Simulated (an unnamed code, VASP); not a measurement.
This is a calculation of Al2Pt for the unnamed code.

input.yaml

```yaml
crystal:
  lattice:
    - [0.0, 2.8946769513, 2.8946769513]
    - [2.8946769513, 0.0, 2.8946769513]
    - [2.8946769513, 2.8946769513, 0.0]
  atoms:
    - { symbol: Pt, position: [0.0, 0.0, 0.0] }
    - { symbol: Al, position: [0.75, 0.75, 0.75] }
    - { symbol: Al, position: [0.25, 0.25, 0.25] }
hamiltonian:
  xc: lda
  pseudopotentials: { kind: paw }
kpoints:
  mp_grid: { grid: [8, 8, 8] }
scf:
  occupations: { method: fermi_dirac, width: 0.05 }
output:
  forces: true
  stress: true
  eigenvalues: true
```

Potentials or basis: unnamed-code PAW.

Command:

```console
$ dft run input.yaml --threads 2 --pin off --max-ram 5632MiB --backend cpu --events-out ev --progress --plain --runs-dir out
```

Problem. Translate it to VASP 6.6.1. Potentials there: VASP PAW LDA potentials, release 64 (Pt, Al).

Solution. As run (the cutoff follows the program's own potentials):

Contents of INCAR:

```
PREC = Accurate
ENCUT = 520
EDIFF = 1E-6
ISMEAR = -1
SIGMA = 0.05
LREAL = False
LASPH = True
NELM = 80
ALGO = Fast
ISIF = 2
LWAVE = False
LCHARG = True
LELF = True
LVHAR = True
NBANDS = 15
```

File KPOINTS:

```
Automatic mesh
0
Gamma
  8 8 8
```

POSCAR

```
Al2Pt
1.0
    0.0000000000      2.8946769513      2.8946769513
    2.8946769513      0.0000000000      2.8946769513
    2.8946769513      2.8946769513      0.0000000000
Pt Al
1 2
Direct
    0.0000000000      0.0000000000      0.0000000000
    0.7500000000      0.7500000000      0.7500000000
    0.2500000000      0.2500000000      0.2500000000
```

Potentials or basis: VASP PAW LDA potentials, release 64 (Pt, Al).

Launch:

```sh
$ cat potpaw_LDA.64/Pt/POTCAR potpaw_LDA.64/Al/POTCAR > POTCAR
$ mpirun -np 1 vasp_std > vasp.out
```

Both were run:

|  | VASP | unnamed code | unnamed code less VASP |
| --- | --- | --- | --- |
| gap on the k mesh at the Fermi level (eV) | none | none | - |
| pressure (GPa) | 5.7 | 5.2 | -0.49 |

A gap of «none» marks a metal or a gap that the smearing closes. The two sets of potentials don't hold the same shells in valence.

Caveats: the PAW data sets come from PBE, with cores solved anew for the run's functional, which leaves a small shift of forces and pressure (unnamed code). The runs have no spin-orbit coupling, so splittings on Pt are missing.

Cost of the runs:

|  | unnamed code | VASP |
| --- | --- | --- |
| wall time | 0.89 s | not given |
| run on | 2 threads | 1 core |
| processor | AMD EPYC 7R43 (Zen 3) | Intel Xeon Platinum 8488C (Sapphire Rapids) |
| launch command | `dft run input.yaml --threads 2 --pin off --max-ram 5632MiB --backend cpu --events-out ev --progress --plain --runs-dir out` | `mpirun -np 1 vasp_std > vasp.out` |

Each time is that of a single run on a shared host, so it is rough. A time includes anything else that the run computed. The unnamed code was a development build.
